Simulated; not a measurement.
# NaIn (Fd-3m): equation of state

Aim: energy against volume of NaIn in PBE, for its equilibrium volume and stiffness.

All numbers are computed with an electronic-structure code; they aren't measurements. Logs are shortened: lines on timing, memory, paths and dates and some standing lists are left out, and cuts for length are marked.

**1. The structure**

Symmetry: Fd-3m, No. 227, cubic system. Conventional cell: a = 7.312 Å, b = 7.312 Å, c = 7.312 Å, α = 90.00°, β = 90.00°, γ = 90.00°. In (site symmetry -43m) is surrounded by 4 In at 3.17 Å and 4 Na at 3.17 Å. Around Na (site symmetry -43m) lie 4 In at 3.17 Å and 4 Na at 3.17 Å.

**2. Single point, PBE, 22.97 Å³/atom (volume scaled by 0.94)**

File input.yaml:

```yaml
crystal:
  lattice:
    - [0.0, 3.5813668135, 3.5813668135]
    - [3.5813668135, 0.0, 3.5813668135]
    - [3.5813668135, 3.5813668135, 0.0]
  atoms:
    - { symbol: In, position: [0.25, 0.25, 0.25] }
    - { symbol: In, position: [0.0, 0.0, 0.0] }
    - { symbol: Na, position: [0.75, 0.75, 0.75] }
    - { symbol: Na, position: [0.5, 0.5, 0.5] }
hamiltonian:
  xc: pbe
  pseudopotentials: { kind: paw }
kpoints:
  mp_grid: { grid: [6, 6, 6] }
scf:
  occupations: { method: fermi_dirac, width: 0.05 }
output:
  forces: true
  stress: true
  eigenvalues: true
  write_density: true
  write_potential: true
  elf: true
  volumetric_format: npy
```

Potentials or basis: built-in PAW.

The run is started by

```bash
> dft run input.yaml --threads 2 --pin off --max-ram 5120MiB --backend cpu --events-out ev --progress --plain --runs-dir out
```

The log of the run:

```text
Warning: RAYON_NUM_THREADS=2 ignored (pool sized by the plan → 2); use --threads N
Engine: dft, x86_64-unknown-linux-gnu
Pseudopotentials: kind: paw
Pseudopotential: In, paw, valence charge 13, recommended cutoff 420 eV (normal), In.paw
Pseudopotential: Na, paw, valence charge 9, recommended cutoff 420 eV (normal), Na.paw
Functional definition: PBE
  parameter kappa = 0.804
  parameter beta = 0.06672455060314922
  exchange = pbe_x(kappa = kappa, mu = beta*pi^2/3)
  correlation = pbe_c(beta = beta)
Crystal: 4 atoms, lattice volume = 91.871 Å³
Basis set: ecut = 420 eV, 1807 PW (Γ), exchange–correlation on 72×72×72 points (8 copies of the dense FFT grid, shifted against one another)
Bands: 27, of which v1, the nominal top of the filled ones, is band 22 counted from 1 (21 counted from 0)
Symmetry: 48 space group operations
Space group: Fd-3m (ITA 227), of the structure as read, at distance tolerance 4.5e-5 Å
k-points: 16 of 216
Non-local potential: In, projectors of the file, l = 0: 2, l = 1: 2, l = 2: 2, l = 3: 2
Non-local potential: Na, projectors of the file, l = 0: 3, l = 1: 2, l = 2: 1
PAW form: soft (Blöchl's): semilocal exchange-correlation on the pseudo side does not see the compensation charge
PAW one-centre angular grid: In, 590 points (default); XC on 64 Gauss nodes
PAW one-centre angular grid: Na, 110 points (default); XC on 64 Gauss nodes
Initial density: superposition of atomic densities (neutral atoms: chi_scale 0, normalization atom), corrected by the library's trained network
Initial wavefunctions: pseudopotential atomic-orbital guess
Functional: x = pbe(κ = 0.804, μ = 0.2195149727645171), c = pbe(β = 0.06672455060314922)
SCF iter   1: F=—  HF=-14168.980312 eV  |F-HF|=—  |Δ(HF+E_count)|=         —  Δρ=1.60e-3  dr2=3.20e-3  ethr=1.77e-3  ⟨swp⟩=6.0  Hψ=1834  notcnv=0
preconditioner: auto → Kerker (q_TF=auto, 2.413 Å⁻¹)  [metal: Δε(μ)=0.079 eV  Ē_g=14.551 eV  σ=0.050 eV  W_gap=0.34  n_scr=14 (ndim 8)  ℏωp=20.5 eV  f_vac=0.000  D(μ)=1.63/eV (n_scr^D=14)]
SCF iter   2: F=—  HF=-14168.977679 eV  |F-HF|=—  |Δ(HF+E_count)|=   2.63e-3  Δρ=1.38e-3  dr2=2.25e-3  ethr=7.28e-6  ⟨swp⟩=2.0  Hψ=748  notcnv=0
SCF iter   3: F=—  HF=-14168.977586 eV  |F-HF|=—  |Δ(HF+E_count)|=   9.29e-5  Δρ=5.07e-4  dr2=5.27e-4  ethr=5.11e-6  ⟨swp⟩=2.2  Hψ=625  notcnv=0
SCF iter   4: F=—  HF=-14168.977438 eV  |F-HF|=—  |Δ(HF+E_count)|=   1.49e-4  Δρ=2.96e-4  dr2=9.62e-5  ethr=1.20e-6  ⟨swp⟩=1.9  Hψ=463  notcnv=0
SCF iter   5: F=—  HF=-14168.977391 eV  |F-HF|=—  |Δ(HF+E_count)|=   4.64e-5  Δρ=8.04e-5  dr2=6.65e-6  ethr=2.19e-7  ⟨swp⟩=2.0  Hψ=653  notcnv=0
SCF iter   6: F=—  HF=-14168.977390 eV  |F-HF|=—  |Δ(HF+E_count)|=   1.73e-6  Δρ=4.59e-5  dr2=1.27e-6  ethr=1.51e-8  ⟨swp⟩=2.0  Hψ=782  notcnv=0
SCF iter   7: F=-14168.977389 eV  HF=-14168.977389 eV  |F-HF|=3.06e-9  |Δ(HF+E_count)|=   3.18e-7  Δρ=5.62e-6  dr2=2.90e-8  ethr=2.27e-10  ⟨swp⟩=7.0  Hψ=2856  notcnv=0
SCF 1 converged in 7 iterations: F = -14168.977389 eV  dr2 = 2.90e-8
SCF converged after 7 iterations
Free energy (F): -14168.977389 eV
Harris-Foulkes:  -14168.977389 eV  (|F-HF|=3.06e-9)
Internal energy: -14168.964099 eV  (E = F + TS)
E sigma→0 (E₀):  -14168.970744 eV
Entropy (-TS):   -0.013290 eV (-3.323 meV/atom)
Fermi energy:    8.257211 eV
--- Per-component energies (eV) ---
  E_band       = -470.248567
  E_kinetic    = 728.971547
  E_local      = -4660.156700  (includes V_loc(G=0)·N_el)
  E_nonlocal   = 962.185047
  E_hartree    = 1740.789886
  E_xc         = -511.028649
  E_vxc        = -301.948130  (∫ρ·V_xc dr)
  E_paw        = -8832.494428  (= ΣΔE_a)
  E_vpaw       = -680.870681  (= ΣTr[D̂ρ^β])
  E_aug_tail   = -0.000009  (compensation charges beyond the density's cutoff)
  E_ewald      = -3597.230794
  E_smearing   = -0.013290  (= −TS)
  E_closure    = -0.000000  (closes the sum)
  Σ components = -14168.977389   (vs F -14168.977389, Δ=0.00e0)
--- Forces (eV/Å), atoms counted from 1 ---
  atom   1  In     0.00000000    -0.00000000    -0.00000000
  atom   2  In     0.00000000    -0.00000000    -0.00000000
  atom   3  Na     0.00000000    -0.00000000    -0.00000000
  atom   4  Na     0.00000000    -0.00000000     0.00000000
  max |Σ_I F_I| component: 4.16e-17 eV/Å
--- Stress (GPa, compression-positive) ---
        4.015882      -0.000000       0.000000
       -0.000000       4.015882       0.000000
       -0.000000      -0.000000       4.015882
  P = ⅓ Tr σ = 4.0159 GPa (40.159 kbar)
--- Band table (eV; the first three rows and the last of 16) ---
  k-point 0: bands = ["-44.7971", "-44.7819", "-16.7490", "-16.7490", "-16.7490", "-16.6921", "-16.6921", "-16.6921", "-6.5276", "-6.5276", "-6.5276", "-6.4995", "-6.4995", "-6.2484", "-6.2484", "-6.2484", "-6.2184", "-6.2184", "-0.1789", "8.0000", "8.8634", "8.8634", "8.8634", "9.7177", "9.7177", "9.7177", "11.6746"]
  k-point 1: bands = ["-44.7964", "-44.7826", "-16.7511", "-16.7511", "-16.7494", "-16.6925", "-16.6902", "-16.6902", "-6.5444", "-6.5444", "-6.5249", "-6.4757", "-6.4757", "-6.2636", "-6.2636", "-6.2536", "-6.2065", "-6.2065", "0.0580", "6.2675", "8.3392", "8.3392", "8.5853", "10.3134", "10.3134", "11.1147", "12.5223"]
  k-point 2: bands = ["-44.7945", "-44.7844", "-16.7548", "-16.7548", "-16.7505", "-16.6929", "-16.6867", "-16.6867", "-6.5562", "-6.5562", "-6.5188", "-6.4532", "-6.4532", "-6.2768", "-6.2768", "-6.2649", "-6.1969", "-6.1969", "0.7254", "4.2596", "7.8367", "7.8367", "8.1663", "10.4391", "10.4391", "12.2169", "13.1414"]
  k-point 15: bands = ["-44.7895", "-44.7895", "-16.7642", "-16.7642", "-16.7216", "-16.7216", "-16.6782", "-16.6782", "-6.5851", "-6.5851", "-6.4445", "-6.4445", "-6.3611", "-6.3611", "-6.3150", "-6.3150", "-6.1654", "-6.1654", "2.5746", "2.5746", "5.7474", "5.7474", "9.6511", "9.6511", "12.3369", "12.3369", "15.5601"]
```

rho_z.tsv:

```text
# z_ang	rho[e/angstrom^3]
# format = dft-planar-average/11
# lattice	0.000000000	3.581366813	3.581366813
# lattice	3.581366813	0.000000000	3.581366813
# lattice	3.581366813	3.581366813	0.000000000
# sites	4
# site	49	1.790683407	1.790683407	1.790683407
# site	49	0.000000000	0.000000000	0.000000000
# site	11	5.372050220	5.372050220	5.372050220
# site	11	3.581366813	3.581366813	3.581366813
0.000000	6.064224e-1
0.140689	5.983731e-1
0.281379	5.598300e-1
0.422068	5.135627e-1
0.562758	4.831969e-1
0.703447	4.831969e-1
[... 28 lines left out ...]
4.783439	5.077509e-1
4.924128	5.739584e-1
```

v_z.tsv:

```text
# z_ang	v_es[eV]	v_tot[eV]
# format = dft-planar-average/11
# xc	pbe
# density_cutoff_ev	1680
# datasets	In=:simpson_from_first_knot:soft	Na=:simpson_from_first_knot:soft
# lattice	0.000000000	3.581366813	3.581366813
# lattice	3.581366813	0.000000000	3.581366813
# lattice	3.581366813	3.581366813	0.000000000
# sites	4
# site	49	1.790683407	1.790683407	1.790683407
# site	49	0.000000000	0.000000000	0.000000000
# site	11	5.372050220	5.372050220	5.372050220
# site	11	3.581366813	3.581366813	3.581366813
0.000000	2.770489e0	-7.378964e0
0.140689	2.488794e0	-7.804224e0
0.281379	2.146692e0	-8.294481e0
0.422068	1.836779e0	-8.731186e0
0.562758	1.656037e0	-8.971559e0
0.703447	1.656037e0	-8.971559e0
[... 28 lines left out ...]
4.783439	3.222058e0	-6.594996e0
4.924128	2.993399e0	-7.001878e0
```

Run time: 1.2 s. Hardware: 2 threads of INTEL XEON PLATINUM 8581C at 2.10GHz (Emerald Rapids), shared host; peak memory 0.43 GiB.

Results:

- Free energy: -14168.9774 eV
- Pressure: 4.0 GPa
- Band gap on the k mesh: none (metal or under the smearing width)

**3. Single point, PBE, 23.46 Å³/atom (volume scaled by 0.96)**

Changes to input.yaml since step 2:

```diff
@@ -2,5 +2,5 @@
   lattice:
-    - [0.0, 3.5813668135, 3.5813668135]
-    - [3.5813668135, 0.0, 3.5813668135]
-    - [3.5813668135, 3.5813668135, 0.0]
+    - [0.0, 3.6065885375, 3.6065885375]
+    - [3.6065885375, 0.0, 3.6065885375]
+    - [3.6065885375, 3.6065885375, 0.0]
   atoms:
@@ -21,5 +21 @@
   eigenvalues: true
-  write_density: true
-  write_potential: true
-  elf: true
-  volumetric_format: npy
```

Potentials or basis: built-in PAW.

The run is started by

```bash
> dft run input.yaml --threads 2 --pin off --max-ram 5120MiB --backend cpu --events-out ev --progress --plain --runs-dir out
```

It took 0.94 s on 2 threads of INTEL XEON PLATINUM 8581C at 2.10GHz (Emerald Rapids), shared host; peak memory 0.43 GiB.

It converged, with:

```yaml
Free_energy: -14169.0215 eV
Pressure: 3.2 GPa
Band_gap_on_the_k_mesh: none (metal or under the smearing width)
```

**4. Single point, PBE, 23.94 Å³/atom (volume scaled by 0.98)**

Changes to input.yaml since step 3:

```diff
@@ -2,5 +2,5 @@
   lattice:
-    - [0.0, 3.6065885375, 3.6065885375]
-    - [3.6065885375, 0.0, 3.6065885375]
-    - [3.6065885375, 3.6065885375, 0.0]
+    - [0.0, 3.6314623479, 3.6314623479]
+    - [3.6314623479, 0.0, 3.6314623479]
+    - [3.6314623479, 3.6314623479, 0.0]
   atoms:
```

The run is started by

```bash
> dft run input.yaml --threads 2 --pin off --max-ram 5120MiB --backend cpu --events-out ev --progress --plain --runs-dir out
```

Wall time 0.85 s (2 threads of INTEL XEON PLATINUM 8581C at 2.10GHz (Emerald Rapids), shared host); peak memory 0.43 GiB.

Results (log left out):

- Free energy: -14169.0564 eV
- Pressure: 2.5 GPa
- Band gap on the k mesh: none (metal or under the smearing width)

**5. Single point, PBE, 24.43 Å³/atom**

Changes to input.yaml since step 4:

```diff
@@ -2,5 +2,5 @@
   lattice:
-    - [0.0, 3.6314623479, 3.6314623479]
-    - [3.6314623479, 0.0, 3.6314623479]
-    - [3.6314623479, 3.6314623479, 0.0]
+    - [0.0, 3.656, 3.656]
+    - [3.656, 0.0, 3.656]
+    - [3.656, 3.656, 0.0]
   atoms:
```

The run is started by

```bash
> dft run input.yaml --threads 2 --pin off --max-ram 5120MiB --backend cpu --events-out ev --progress --plain --runs-dir out
```

Wall time 0.85 s (2 threads of INTEL XEON PLATINUM 8581C at 2.10GHz (Emerald Rapids), shared host); peak memory 0.43 GiB.

The run converged. Its results:

```
Free energy            : -14169.0828 eV
Pressure               : 1.8 GPa
Band gap on the k mesh : none (metal or under the smearing width)
```

**6. Single point, PBE, 24.92 Å³/atom (volume scaled by 1.02)**

Changes to input.yaml since step 5:

```diff
@@ -2,5 +2,5 @@
   lattice:
-    - [0.0, 3.656, 3.656]
-    - [3.656, 0.0, 3.656]
-    - [3.656, 3.656, 0.0]
+    - [0.0, 3.6802126262, 3.6802126262]
+    - [3.6802126262, 0.0, 3.6802126262]
+    - [3.6802126262, 3.6802126262, 0.0]
   atoms:
@@ -21 +21,5 @@
   eigenvalues: true
+  write_density: true
+  write_potential: true
+  elf: true
+  volumetric_format: npy
```

Potentials or basis: built-in PAW.

The run is started by

```bash
> dft run input.yaml --threads 2 --pin off --max-ram 5120MiB --backend cpu --events-out ev --progress --plain --runs-dir out
```

Run time: 1.1 s. Hardware: 2 threads of INTEL XEON PLATINUM 8581C at 2.10GHz (Emerald Rapids), shared host; peak memory 0.44 GiB.

Results (log left out):

* Free energy: -14169.1017 eV
* Pressure: 1.3 GPa
* Band gap on the k mesh: none (metal or under the smearing width)

**7. Single point, PBE, 25.41 Å³/atom (volume scaled by 1.04)**

Changes to input.yaml since step 6:

```diff
@@ -2,5 +2,5 @@
   lattice:
-    - [0.0, 3.6802126262, 3.6802126262]
-    - [3.6802126262, 0.0, 3.6802126262]
-    - [3.6802126262, 3.6802126262, 0.0]
+    - [0.0, 3.7041107804, 3.7041107804]
+    - [3.7041107804, 0.0, 3.7041107804]
+    - [3.7041107804, 3.7041107804, 0.0]
   atoms:
@@ -21,5 +21 @@
   eigenvalues: true
-  write_density: true
-  write_potential: true
-  elf: true
-  volumetric_format: npy
```

The run is started by

```bash
> dft run input.yaml --threads 2 --pin off --max-ram 5120MiB --backend cpu --events-out ev --progress --plain --runs-dir out
```

Wall time 0.92 s (2 threads of INTEL XEON PLATINUM 8581C at 2.10GHz (Emerald Rapids), shared host); peak memory 0.43 GiB.

It converged, with:

* Free energy: -14169.1139 eV
* Pressure: 0.7 GPa
* Band gap on the k mesh: none (metal or under the smearing width)

**8. Single point, PBE, 25.90 Å³/atom (volume scaled by 1.06)**

Changes to input.yaml since step 7:

```diff
@@ -2,5 +2,5 @@
   lattice:
-    - [0.0, 3.7041107804, 3.7041107804]
-    - [3.7041107804, 0.0, 3.7041107804]
-    - [3.7041107804, 3.7041107804, 0.0]
+    - [0.0, 3.7277044788, 3.7277044788]
+    - [3.7277044788, 0.0, 3.7277044788]
+    - [3.7277044788, 3.7277044788, 0.0]
   atoms:
```

The run is started by

```bash
> dft run input.yaml --threads 2 --pin off --max-ram 5120MiB --backend cpu --events-out ev --progress --plain --runs-dir out
```

It took 0.91 s on 2 threads of INTEL XEON PLATINUM 8581C at 2.10GHz (Emerald Rapids), shared host; peak memory 0.43 GiB.

Results (log left out):

* Free energy: -14169.1199 eV
* Pressure: 0.3 GPa
* Band gap on the k mesh: none (metal or under the smearing width)

**9. Equation of state, PBE**

Potentials or basis: built-in PAW.

This step only gathers the single runs of the series.

Results:

```
Equilibrium volume : 26.19 Å³/atom (rough: see the caveat)
Bulk modulus       : 23 GPa (rough)
```

Energy against volume, from the lowest point:
```csv
volume (Å³/atom),energy (meV/atom)
22.968,35.63
23.456,24.60
23.945,15.88
24.434,9.27
24.922,4.54
25.411,1.51
25.900,0.00
```

Caveat: the minimum lies near or beyond the end of the volumes run.
